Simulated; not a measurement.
A plane-wave DFT run (scalar-relativistic PAW potentials unless the input names others): input and command.

```yaml
crystal:
  lattice:
    - [0.0, 2.89948925, 2.82877]
    - [2.89948925, 0.0, 2.82877]
    - [2.89948925, 2.89948925, 0.0]
  atoms:
    - { symbol: Ge, position: [0.5, 0.5, 0.5] }
    - { symbol: Ge, position: [0.75, 0.75, 0.75] }
basis:
  ecutwfc: 420
kpoints:
  mp_grid: { grid: [14, 14, 14] }
hamiltonian:
  xc: pbesol
scf:
  occupations: { method: fixed }
  max_iter: 100
output:
  forces: true
  eigenvalues: true
  stress: true
```

```bash
dft run input.yaml --threads 1 --pin off --max-ram 2560MiB --backend cpu --events-out ev --progress --plain --runs-dir out
```

Abridged log:
```
Basis set: ecut = 420 eV, 925 PW (Γ), exchange–correlation on 60×60×60 points (8 copies of the dense FFT grid, shifted against one another)
Bands: 18, of which v1, the nominal top of the filled ones, is band 14 counted from 1 (13 counted from 0)
Symmetry: 16 space group operations
k-points: 244 of 2744
SCF iter   1: F=—  HF=-8506.976458 eV  |F-HF|=—  |Δ(HF+E_count)|=         —  Δρ=2.73e-3  dr2=4.72e-3  ethr=1.77e-3  ⟨swp⟩=4.9  Hψ=17592  notcnv=0  defer=459
SCF iter   2: F=—  HF=-8506.974956 eV  |F-HF|=—  |Δ(HF+E_count)|=   1.50e-3  Δρ=1.28e-3  dr2=7.24e-4  ethr=1.69e-5  ⟨swp⟩=2.4  Hψ=7632  notcnv=0  defer=488
SCF iter   3: F=—  HF=-8506.975079 eV  |F-HF|=—  |Δ(HF+E_count)|=   1.23e-4  Δρ=2.25e-4  dr2=1.96e-5  ethr=2.59e-6  ⟨swp⟩=3.0  Hψ=8296  notcnv=0  defer=488
SCF iter   4: F=—  HF=-8506.975086 eV  |F-HF|=—  |Δ(HF+E_count)|=   6.99e-6  Δρ=1.99e-4  dr2=9.83e-6  ethr=6.99e-8  ⟨swp⟩=2.0  Hψ=7808  notcnv=0  defer=162
SCF iter   5: F=—  HF=-8506.975073 eV  |F-HF|=—  |Δ(HF+E_count)|=   1.24e-5  Δρ=5.52e-5  dr2=7.18e-7  ethr=3.51e-8  ⟨swp⟩=2.0  Hψ=7808  notcnv=0  defer=137
SCF iter   6: F=-8506.975072 eV  HF=-8506.975072 eV  |F-HF|=1.93e-8  |Δ(HF+E_count)|=   8.68e-7  Δρ=6.18e-6  dr2=7.60e-9  ethr=3.57e-10  ⟨swp⟩=6.2  Hψ=21712  notcnv=0
SCF 1 converged in 6 iterations: F = -8506.975072 eV  dr2 = 7.60e-9
SCF converged after 6 iterations
Free energy (F): -8506.975072 eV
Harris-Foulkes:  -8506.975072 eV  (|F-HF|=1.93e-8)
Internal energy: -8506.975072 eV  (E = F + TS)
E sigma→0 (E₀):  -8506.975072 eV
Fermi energy:    7.747491 eV
--- Forces (eV/Å), atoms counted from 1 ---
  atom   1  Ge     0.00000000     0.00000000     0.00000000
  atom   2  Ge     0.00000000     0.00000000     0.00000000
--- Stress (GPa, compression-positive) ---
       -2.999554       0.000000       0.000000
        0.000000      -2.999554       0.000000
        0.000000       0.000000      -1.370831
  P = ⅓ Tr σ = -2.4566 GPa (-24.566 kbar)
```

One setting here is unusual or wrong in general: fixed occupations on a metal: they fill the same number of bands at every k-point, while the true filling differs from point to point (scf.occupations: {"method": "gaussian", "width": 0.15} → {"method": "fixed"}). For this cell it did little harm to the result: the run converged in 6 SCF iterations (reference: 8) with an energy at zero smearing 0.07 meV/atom above the reference's, pressure -2.46 GPa, largest force 0.000 eV/Å, gap on the mesh 0.02 eV. A reference run from the same start on usual settings converged with pressure -2.41 GPa, largest force 0.000 eV/Å, no gap on the mesh.

The run took 17 s on 1 thread of Intel(R) Xeon(R) Processor @ 2.70GHz (shared host), peak memory 0.45 GiB.